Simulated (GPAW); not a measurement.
# ZnSe (Stilleite) (F-43m) in GPAW: further runs

The runs below take ZnSe (Stilleite) through single point, relaxation of cell and atoms, with PBE, PBE+D3(BJ), PBE+D4, PBEsol+D3(BJ).

All numbers are computed with GPAW 26.7.0; they aren't measurements. Logs are shortened: lines on timing, memory, paths and dates and some standing lists are left out, and cuts for length are marked. The log counts tension as positive stress, the text compression.

**Experimental background.**

From “Alloy Disordering Effects on the Thermal Conductivity and Energy Gap Temperature Dependence of Cd1−xZnxSe Ternary Crystals Grown by the Bridgman Method”, 2023, pmc:10253836, for a bulk crystal of ZnSe at 300 K: band gap 2.695 ± 0.003 eV (an exciton energy, a little under the gap).

The results are compared with them further down.

### Step 1. The crystal as given

The structure is cubic, space group F-43m (No. 216). The conventional cell has a = 5.668 Å, b = 5.668 Å, c = 5.668 Å, α = 90.00°, β = 90.00°, γ = 90.00°. Around Se (site symmetry -43m) lie 4 Zn at 2.45 Å. Around Zn (site symmetry -43m) lie 4 Se at 2.45 Å.

### Step 2. Single point, PBE

File run.py:

```python
from ase.dft.bandgap import bandgap
from ase.io import read, write
from ase.units import GPa
from gpaw import GPAW, PW

atoms = read('ZnSe.xyz')

calc = GPAW(mode=PW(600),
            xc='PBE',
            kpts={'size': (8, 8, 8), 'gamma': True},
            occupations={'name': 'methfessel-paxton', 'order': 0, 'width': 0.028000000000000004},
            nbands=18,
            convergence={'density': 1e-05, 'energy': 1e-05},
            maxiter=150,
            txt='gpaw.txt')
atoms.calc = calc
energy = atoms.get_potential_energy()
forces = atoms.get_forces()
stress = atoms.get_stress()
calc.write('gs.gpw')
write('result.traj', atoms)
print(f'Energy: {energy:.6f} eV')
print('Forces (eV/A):')
print(forces.round(4))
print('Stress (GPa):', (stress / GPa).round(3))
print('Fermi level:', round(calc.get_fermi_level(), 4), 'eV')
print(f'Gap: {bandgap(calc)[0]:.4f} eV, direct: {bandgap(calc, direct=True)[0]:.4f} eV')
```

File ZnSe.xyz:

```xyz
2
Lattice="0.0000000000 2.8338000000 2.8338000000 2.8338000000 0.0000000000 2.8338000000 2.8338000000 2.8338000000 0.0000000000" Properties=species:S:1:pos:R:3 pbc="T T T"
Se     4.2507000000      4.2507000000      4.2507000000
Zn     0.0000000000      0.0000000000      0.0000000000
```

Potentials or basis: GPAW PAW data sets (gpaw-data 1.2.1), pw.

Command:

```sh
> OMP_NUM_THREADS=1 python run.py
```

gpaw.txt:

```text
__  _  _
 | _ |_)|_||  |
 |__||  | ||/\| - 26.7.0

Input parameters:
  mode=PW(ecut=600.0),
  convergence={'density': 1e-05, 'energy': 1e-05},
  kpts=MonkhorstPack(size=(8, 8, 8), gamma=True),
  maxiter=150,
  nbands=18,
  occupations=Occupations(name='methfessel-paxton', order=0, width=0.028000000000000004),
  xc=XC(name='PBE')

Diagonalizing LCAO Hamiltonian
Converting LCAO to pw mode

                    Se

       Zn

Atoms  # Å, Bohr magnetons
|   | symbol |        x |        y |        z |    initial magnetic moments |
|---|--------|----------|----------|----------|-----------------------------|
| 0 |     Se | 4.250700 | 4.250700 | 4.250700 | ( 0.0000,  0.0000,  0.0000) |
| 1 |     Zn | 0.000000 | 0.000000 | 0.000000 | ( 0.0000,  0.0000,  0.0000) |

Unit cell  # Å
| periodic |        x |        y |        z |  lengths |    angles |
|----------|----------|----------|----------|----------|-----------|
|      yes | 0.000000 | 2.833800 | 2.833800 | 4.007598 | 60.000000 |
|      yes | 2.833800 | 0.000000 | 2.833800 | 4.007598 | 60.000000 |
|      yes | 2.833800 | 2.833800 | 0.000000 | 4.007598 | 60.000000 |

Number of symmetries: 24
Symmetry operations  # r_c * U_cc + t_c -> r_c
|    | kind |            matrix            |
|----|------|------------------------------|
|  0 |  E   |  1, 0, 0,  0, 1, 0,  0, 0, 1 |
|  1 |  σ   |  1, 0, 0,  0, 0, 1,  0, 1, 0 |
|  2 |  σ   |  1, 0,-1,  0, 1,-1,  0, 0,-1 |
|  3 |  C3  |  1, 0,-1,  0, 0,-1,  0, 1,-1 |
|  4 |  C3  |  1,-1, 0,  0,-1, 1,  0,-1, 0 |
|  5 |  σ   |  1,-1, 0,  0,-1, 0,  0,-1, 1 |
|  6 |  σ   |  0, 1, 0,  1, 0, 0,  0, 0, 1 |
|  7 |  C3  |  0, 1, 0,  0, 0, 1,  1, 0, 0 |
|  8 |  C2  |  0, 1,-1,  1, 0,-1,  0, 0,-1 |
|  9 |  S4  |  0, 1,-1,  0, 0,-1,  1, 0,-1 |
| 10 |  C3  |  0, 0, 1,  1, 0, 0,  0, 1, 0 |
| 11 |  σ   |  0, 0, 1,  0, 1, 0,  1, 0, 0 |
| 12 |  S4  |  0, 0,-1,  1, 0,-1,  0, 1,-1 |
| 13 |  C3  |  0, 0,-1,  0, 1,-1,  1, 0,-1 |
| 14 |  S4  |  0,-1, 1,  1,-1, 0,  0,-1, 0 |
| 15 |  C2  |  0,-1, 1,  0,-1, 0,  1,-1, 0 |
| 16 |  C3  |  0,-1, 0,  1,-1, 0,  0,-1, 1 |
| 17 |  S4  |  0,-1, 0,  0,-1, 1,  1,-1, 0 |
| 18 |  S4  | -1, 1, 0, -1, 0, 1, -1, 0, 0 |
| 19 |  C3  | -1, 1, 0, -1, 0, 0, -1, 0, 1 |
| 20 |  C3  | -1, 0, 1, -1, 1, 0, -1, 0, 0 |
| 21 |  S4  | -1, 0, 1, -1, 0, 0, -1, 1, 0 |
| 22 |  σ   | -1, 0, 0, -1, 1, 0, -1, 0, 1 |
| 23 |  C2  | -1, 0, 0, -1, 0, 1, -1, 1, 0 |

BZ-sampling:
  Number of BZ points: 512
  Number of IBZ points: 29

  Monkhorst-Pack size: [8, 8, 8]
  Monkhorst-Pack shift: [0.0625, 0.0625, 0.0625]

K-points  # in reciprocal-cell coordinates
|     |                                coordinates |     weight |
|-----|--------------------------------------------|------------|
|   0 | (  0.00000000,   0.00000000,   0.00000000) | 0.00195312 |
|   1 | (  0.12500000,   0.12500000,   0.00000000) | 0.01171875 |
|   2 | (  0.12500000,   0.12500000,   0.12500000) | 0.01562500 |
|   3 | (  0.25000000,   0.12500000,   0.12500000) | 0.02343750 |
|   4 | (  0.25000000,   0.25000000,   0.00000000) | 0.01171875 |
|   5 | (  0.25000000,   0.25000000,   0.12500000) | 0.04687500 |
|   6 | (  0.25000000,   0.25000000,   0.25000000) | 0.01562500 |
|   7 | (  0.37500000,   0.25000000,  -0.37500000) | 0.04687500 |
|   8 | (  0.37500000,   0.25000000,   0.12500000) | 0.04687500 |
|   9 | (  0.37500000,   0.25000000,   0.25000000) | 0.04687500 |
| ... |                                            |            |
|  28 | (  0.50000000,   0.50000000,   0.50000000) | 0.00781250 |

Plane wave coefficients: 1540
Cutoff: 600.0 eV

Spin-components: 1 (collinear spins)
Bands:           18
Projectors:      11
Spin-degeneracy: 2
Datatype:        complex128

Parallelization:
  kpt:    1
  domain: 1
  band:   1

Density:
  Valence electrons: 18.0
  Components: 1
  Grid points: [24 24 24]
  Charge: 0.0  # |e|

Potential:
  Grid points: [24 24 24]

species:
  Se:
    name:    Selenium
    Z:       34.0
    valence: 6
    core:    28
    charge:  0.0  # [|e|]
    compensation charges:
      type: gauss
      rc: 0.27  # [Å]
      lmax: 2
    cutoffs:
      filter: 1.77  # [Å]
      core: 2.67  # [Å]
    projectors
    | kind |    occ | energy [eV] | rcut [Å] |
    |------|--------|-------------|----------|
    |   4s |  2.000 |     -17.277 |    0.847 |
    |   4p |  4.000 |      -6.512 |    1.005 |
    |    s |        |       9.935 |    0.847 |
    |    p |        |      20.699 |    1.005 |
    |    d |        |       0.000 |    0.847 |

    Using partial waves for Se as LCAO basis

  Zn:
    name:    Zinc
    Z:       30.0
    valence: 12
    core:    18
    charge:  0.0  # [|e|]
    compensation charges:
      type: gauss
      rc: 0.37  # [Å]
      lmax: 2
    cutoffs:
      filter: 2.14  # [Å]
      core: 2.28  # [Å]
    projectors
    | kind |    occ | energy [eV] | rcut [Å] |
    |------|--------|-------------|----------|
    |   4s |  2.000 |      -5.977 |    1.286 |
    |   4p |  0.000 |      -1.117 |    1.270 |
    |   3d | 10.000 |     -10.142 |    1.180 |
    |    s |        |      21.234 |    1.286 |
    |    p |        |      26.095 |    1.270 |
    |    d |        |      17.070 |    1.180 |

    Using partial waves for Zn as LCAO basis

Reference energy: -114964.858784  # eV

eigensolver:
  PPCG
  Converge bands: occupied
  niter=2

density mixing:
  MSR1-Mixer
  Pratt-step length: 0.05
  Maximum mixing coefficient: 0.75
  Old densities: 10
  SVD Regularization: 0.005
  Good broyden scale: 1.0
  Trust region scale: 1.0
  Backstep threshold: 4.0
  History deletion threshold: 6.0
  Fourier metric: weight=20.0, sigma=0.015

occupation numbers:
  Methfessel-Paxton:
    width: 0.0280  # eV
    order: 0

poisson solver:
  ecut: 4800.0  # eV

xc functional:
  name: PBE with 2 nearest neighbor stencil

convergence criteria:
[... 6 lines left out ...]
|iter     | |      energy | eigst |  dens |
|---------|-|-------------|-------|-------|
|iter:   1| |   -6.339548 | -0.25 |       |
|iter:   2| |   -6.282171 | -2.22 | -1.24 |
|iter:   3| |   -6.100369 | -1.65 | -1.28 |
|iter:   4| |   -6.100329 | -2.63 | -1.83 |
|iter:   5| |   -6.101408 | -3.71 | -2.31 |
|iter:   6| |   -6.101380 | -4.25 | -2.93 |
|iter:   7| |   -6.101403c| -5.24 | -3.51 |
|iter:   8| |   -6.101407c| -6.03 | -3.93 |
|iter:   9| |   -6.101407c| -8.14c| -5.04c|

Converged in 9 steps
Energy contributions relative to reference atoms: (reference = -114964.858784)

Energy contributions:
  Kinetic:          13.004586
  Coulomb:         -11.065266
  Zero:             -0.038423
  External:          0.000000
  Xc:               -8.002304
  Entropy:          -0.000000
  Spinorbit:         0.000000
  ----------------------------
  Free energy:      -6.101407
  Extrapolated:     -6.101407

dipole moment: (-7.090447, -7.090447, -7.090447)  # |e|*Ang

Fermi level: 4.353
Eigenvalues  # (at kpt = [0.000, 0.000, 0.000])
| band index |      eig [eV] | occ [0-2] |
|------------|---------------|-----------|
|          0 |        -9.375 |     2.000 |
|          1 |        -2.645 |     2.000 |
|          2 |        -2.645 |     2.000 |
|          3 |        -2.645 |     2.000 |
|          4 |        -2.279 |     2.000 |
|          5 |        -2.279 |     2.000 |
|          6 |         3.872 |     2.000 |
|          7 |         3.872 |     2.000 |
|          8 |         3.872 |     2.000 |
|          9 |         5.170 |     0.000 |
|         10 |         9.684 |     0.000 |
|         11 |         9.684 |     0.000 |
|         12 |         9.684 |     0.000 |
|         13 |        13.831 |     0.000 |
|         14 |        15.345 |     0.000 |
|         15 |        15.345 |     0.000 |
|         16 |        16.945 |     0.000 |
|         17 |        16.945 |     0.000 |

Gap: 1.298 eV
Transition (v -> c):
  (s=0, k=0, n=8, [0.00, 0.00, 0.00]) -> (s=0, k=0, n=9, [0.00, 0.00, 0.00])
No difference between direct/indirect transitions

Forces  # eV/Ang
|       x |        y |        z |
|---------|----------|----------|
| 0.00000 | -0.00000 | -0.00000 |  # Se   0
| 0.00000 |  0.00000 | -0.00000 |  # Zn   1

Stress tensor  # eV/Ang^3
|         x |         y |         z |
|-----------|-----------|-----------|
| -0.013034 |  0.000000 |  0.000000 |
|  0.000000 | -0.013034 |  0.000000 |
|  0.000000 |  0.000000 | -0.013034 |

# Writing to gs.gpw (mode='')
```

Wall time 18 s (1 thread of Intel Xeon Platinum 8259CL at 2.50GHz (Skylake/Cascade Lake), shared host); peak memory 0.16 GiB.

Results:

```
Free energy            : -6.1014 eV
Pressure               : 2.1 GPa
Band gap on the k mesh : 1.30 eV, direct
```

Levels at points of the mesh, in eV from the valence-band top:
```
           k point  band 6  band 7  band 8  band 9  band 10  band 11  band 12  band 13
(0.00, 0.00, 0.00)   -6.15    0.00    0.00    0.00     1.30     5.81     5.81     5.81
(0.50, 0.50, 0.00)   -5.97   -4.74   -2.18   -2.18     2.99     3.47    10.73    11.25
(0.50, 0.50, 0.50)   -5.99   -5.22   -0.87   -0.87     2.55     6.39     6.39     8.57
```

### Step 3. Relaxation of cell and atoms, PBE+D3(BJ), target pressure -1 GPa, at which the enthalpy is minimised

File run.py:

```python
from ase import Atoms
from ase.calculators.mixing import SumCalculator
from ase.filters import FrechetCellFilter
from ase.io import write
from ase.optimize import BFGS
from ase.units import GPa
from dftd3.ase import DFTD3
from gpaw import GPAW, PW

atoms = Atoms(['Se', 'Zn'],
              cell=[[0.0, 2.8338, 2.8338],
                    [2.8338, 0.0, 2.8338],
                    [2.8338, 2.8338, 0.0]],
              scaled_positions=[[0.75, 0.75, 0.75],
                                [0.0, 0.0, 0.0]],
              pbc=True)

calc = GPAW(mode=PW(600),
            xc='PBE',
            kpts={'size': (8, 8, 8), 'gamma': True},
            occupations={'name': 'fermi-dirac', 'width': 0.05},
            nbands=18,
            convergence={'density': 1e-05, 'forces': 0.0001},
            maxiter=150,
            txt='gpaw.txt')
atoms.calc = SumCalculator([calc, DFTD3(method='pbe', damping='d3bj')])
opt = BFGS(FrechetCellFilter(atoms, scalar_pressure=-1 * GPa), trajectory='relax.traj', logfile='-')
done = opt.run(fmax=0.01, steps=100)
calc.write('gs.gpw')
write('result.traj', atoms)
print('Converged:', done)
print('Cell:', atoms.cell.cellpar().round(4))
print('Volume:', round(atoms.get_volume(), 4))
print(atoms.get_scaled_positions().round(5))
```

Potentials or basis: GPAW PAW data sets (gpaw-data 1.2.1), pw.

Command:

```sh
> OMP_NUM_THREADS=1 python run.py
```

gpaw.txt:

```text
__  _  _
 | _ |_)|_||  |
 |__||  | ||/\| - 26.7.0

Input parameters:
  mode=PW(ecut=600.0),
  convergence={'density': 1e-05, 'forces': 0.0001},
  kpts=MonkhorstPack(size=(8, 8, 8), gamma=True),
  maxiter=150,
  nbands=18,
  occupations=Occupations(name='fermi-dirac', width=0.05),
  xc=XC(name='PBE')

Diagonalizing LCAO Hamiltonian
Converting LCAO to pw mode

                    Se

       Zn

Atoms  # Å, Bohr magnetons
|   | symbol |        x |        y |        z |    initial magnetic moments |
|---|--------|----------|----------|----------|-----------------------------|
| 0 |     Se | 4.250700 | 4.250700 | 4.250700 | ( 0.0000,  0.0000,  0.0000) |
| 1 |     Zn | 0.000000 | 0.000000 | 0.000000 | ( 0.0000,  0.0000,  0.0000) |

Unit cell  # Å
| periodic |        x |        y |        z |  lengths |    angles |
|----------|----------|----------|----------|----------|-----------|
|      yes | 0.000000 | 2.833800 | 2.833800 | 4.007598 | 60.000000 |
|      yes | 2.833800 | 0.000000 | 2.833800 | 4.007598 | 60.000000 |
|      yes | 2.833800 | 2.833800 | 0.000000 | 4.007598 | 60.000000 |

Number of symmetries: 24
Symmetry operations  # r_c * U_cc + t_c -> r_c
|    | kind |            matrix            |
|----|------|------------------------------|
|  0 |  E   |  1, 0, 0,  0, 1, 0,  0, 0, 1 |
|  1 |  σ   |  1, 0, 0,  0, 0, 1,  0, 1, 0 |
|  2 |  σ   |  1, 0,-1,  0, 1,-1,  0, 0,-1 |
|  3 |  C3  |  1, 0,-1,  0, 0,-1,  0, 1,-1 |
|  4 |  C3  |  1,-1, 0,  0,-1, 1,  0,-1, 0 |
|  5 |  σ   |  1,-1, 0,  0,-1, 0,  0,-1, 1 |
|  6 |  σ   |  0, 1, 0,  1, 0, 0,  0, 0, 1 |
|  7 |  C3  |  0, 1, 0,  0, 0, 1,  1, 0, 0 |
|  8 |  C2  |  0, 1,-1,  1, 0,-1,  0, 0,-1 |
[... 208 lines left out ...]
Stress tensor  # eV/Ang^3
|         x |         y |         z |
|-----------|-----------|-----------|
| -0.013040 |  0.000000 | -0.000000 |
|  0.000000 | -0.013040 |  0.000000 |
| -0.000000 |  0.000000 | -0.013040 |

Forces  # eV/Ang
|       x |       y |       z |
|---------|---------|---------|
| 0.00000 | 0.00000 | 0.00000 |  # Se   0
| 0.00000 | 0.00000 | 0.00000 |  # Zn   1

Interpolating wave functions to new cell

                    Se

       Zn

Atoms  # Å, Bohr magnetons
|   | symbol |        x |        y |        z |    initial magnetic moments |
|---|--------|----------|----------|----------|-----------------------------|
| 0 |     Se | 4.253168 | 4.253168 | 4.253168 | ( 0.0000,  0.0000,  0.0000) |
| 1 |     Zn | 0.000000 | 0.000000 | 0.000000 | ( 0.0000,  0.0000,  0.0000) |

Unit cell  # Å
| periodic |         x |         y |        z |  lengths |    angles |
|----------|-----------|-----------|----------|----------|-----------|
|      yes | -0.000000 |  2.835446 | 2.835446 | 4.009926 | 60.000000 |
|      yes |  2.835446 | -0.000000 | 2.835446 | 4.009926 | 60.000000 |
|      yes |  2.835446 |  2.835446 | 0.000000 | 4.009926 | 60.000000 |

Number of symmetries: 24
Symmetry operations  # r_c * U_cc + t_c -> r_c
|    | kind |            matrix            |
|----|------|------------------------------|
|  0 |  E   |  1, 0, 0,  0, 1, 0,  0, 0, 1 |
|  1 |  σ   |  1, 0, 0,  0, 0, 1,  0, 1, 0 |
|  2 |  σ   |  1, 0,-1,  0, 1,-1,  0, 0,-1 |
|  3 |  C3  |  1, 0,-1,  0, 0,-1,  0, 1,-1 |
|  4 |  C3  |  1,-1, 0,  0,-1, 1,  0,-1, 0 |
|  5 |  σ   |  1,-1, 0,  0,-1, 0,  0,-1, 1 |
|  6 |  σ   |  0, 1, 0,  1, 0, 0,  0, 0, 1 |
|  7 |  C3  |  0, 1, 0,  0, 0, 1,  1, 0, 0 |
|  8 |  C2  |  0, 1,-1,  1, 0,-1,  0, 0,-1 |
[... 206 lines left out ...]
Stress tensor  # eV/Ang^3
|         x |         y |         z |
|-----------|-----------|-----------|
| -0.012318 |  0.000000 |  0.000000 |
|  0.000000 | -0.012318 |  0.000000 |
|  0.000000 |  0.000000 | -0.012318 |

Forces  # eV/Ang
|        x |        y |        z |
|----------|----------|----------|
| -0.00000 | -0.00000 |  0.00000 |  # Se   0
| -0.00000 | -0.00000 | -0.00000 |  # Zn   1

Interpolating wave functions to new cell

                    Se

       Zn

Atoms  # Å, Bohr magnetons
|   | symbol |         x |        y |         z |    initial magnetic moments |
|---|--------|-----------|----------|-----------|-----------------------------|
| 0 |     Se |  4.263948 | 4.263948 |  4.263948 | ( 0.0000,  0.0000,  0.0000) |
| 1 |     Zn | -0.000000 | 0.000000 | -0.000000 | ( 0.0000,  0.0000,  0.0000) |

Unit cell  # Å
| periodic |        x |         y |         z |  lengths |    angles |
|----------|----------|-----------|-----------|----------|-----------|
|      yes | 0.000000 |  2.842632 |  2.842632 | 4.020089 | 60.000000 |
|      yes | 2.842632 | -0.000000 |  2.842632 | 4.020089 | 60.000000 |
|      yes | 2.842632 |  2.842632 | -0.000000 | 4.020089 | 60.000000 |

Number of symmetries: 24
Symmetry operations  # r_c * U_cc + t_c -> r_c
|    | kind |            matrix            |
|----|------|------------------------------|
|  0 |  E   |  1, 0, 0,  0, 1, 0,  0, 0, 1 |
|  1 |  σ   |  1, 0, 0,  0, 0, 1,  0, 1, 0 |
|  2 |  σ   |  1, 0,-1,  0, 1,-1,  0, 0,-1 |
|  3 |  C3  |  1, 0,-1,  0, 0,-1,  0, 1,-1 |
|  4 |  C3  |  1,-1, 0,  0,-1, 1,  0,-1, 0 |
|  5 |  σ   |  1,-1, 0,  0,-1, 0,  0,-1, 1 |
|  6 |  σ   |  0, 1, 0,  1, 0, 0,  0, 0, 1 |
|  7 |  C3  |  0, 1, 0,  0, 0, 1,  1, 0, 0 |
|  8 |  C2  |  0, 1,-1,  1, 0,-1,  0, 0,-1 |
[... 207 lines left out ...]
Stress tensor  # eV/Ang^3
|         x |         y |         z |
|-----------|-----------|-----------|
| -0.009239 | -0.000000 | -0.000000 |
| -0.000000 | -0.009239 | -0.000000 |
| -0.000000 | -0.000000 | -0.009239 |

Forces  # eV/Ang
|        x |        y |        z |
|----------|----------|----------|
| -0.00000 | -0.00000 | -0.00000 |  # Se   0
|  0.00000 |  0.00000 |  0.00000 |  # Zn   1

# Writing to gs.gpw (mode='')
```

stdout:

```text
Step          Energy          fmax
BFGS:    0       -7.029544        0.081271
BFGS:    1       -7.029807        0.066111
BFGS:    2       -7.030354        0.000884
Converged: True
Cell: [ 4.0201  4.0201  4.0201 60.     60.     60.    ]
Volume: 45.9401
[[0.75 0.75 0.75]
 [0.   0.   0.  ]]
```

Run time: 45 s. Hardware: 1 thread of Intel Xeon Platinum 8259CL at 2.50GHz (Skylake/Cascade Lake), shared host; peak memory 0.19 GiB.

What came out:

```yaml
Free_energy: -6.7436 eV
Relaxed_volume: 22.97 Å³/atom
Relaxed_cell: a = 4.020 Å, b = 4.020 Å, c = 4.020 Å, α = 60.00°, β = 60.00°, γ = 60.00°
Space_group_after_relaxing_to_0.05_Å: F-43m (No. 216)
Energy_change_on_relaxing_the_enthalpy_is_what_falls: +0.9 meV/atom
Ionic_steps: 3
Pressure_after_relaxing: -1.0 GPa
Band_gap_on_the_k_mesh: 1.26 eV, direct
Dispersion_energy_per_atom: -0.319 eV
```

The path:
```
step  energy change (eV)  largest force (eV/Å)  pressure (GPa)  volume (Å³)
   1              0.0000                0.0000           -0.43        45.51
   2              0.0002                0.0000           -0.54        45.59
   3              0.0019                0.0000           -0.99        45.94
```

Final structure:
```cif
data_structure
_symmetry_space_group_name_H-M 'P 1'
_symmetry_Int_Tables_number 1
_cell_length_a 4.0201
_cell_length_b 4.0201
_cell_length_c 4.0201
_cell_angle_alpha 60.000
_cell_angle_beta 60.000
_cell_angle_gamma 60.000
_cell_volume 45.94
loop_
_atom_site_label
_atom_site_type_symbol
_atom_site_fract_x
_atom_site_fract_y
_atom_site_fract_z
_atom_site_occupancy
Se1 Se 0.75000 0.75000 0.75000 1
Zn1 Zn 0.00000 0.00000 0.00000 1
```

Caveat: the real-space grid changes only in steps as the cell moves.

[end of part 1 of 2]
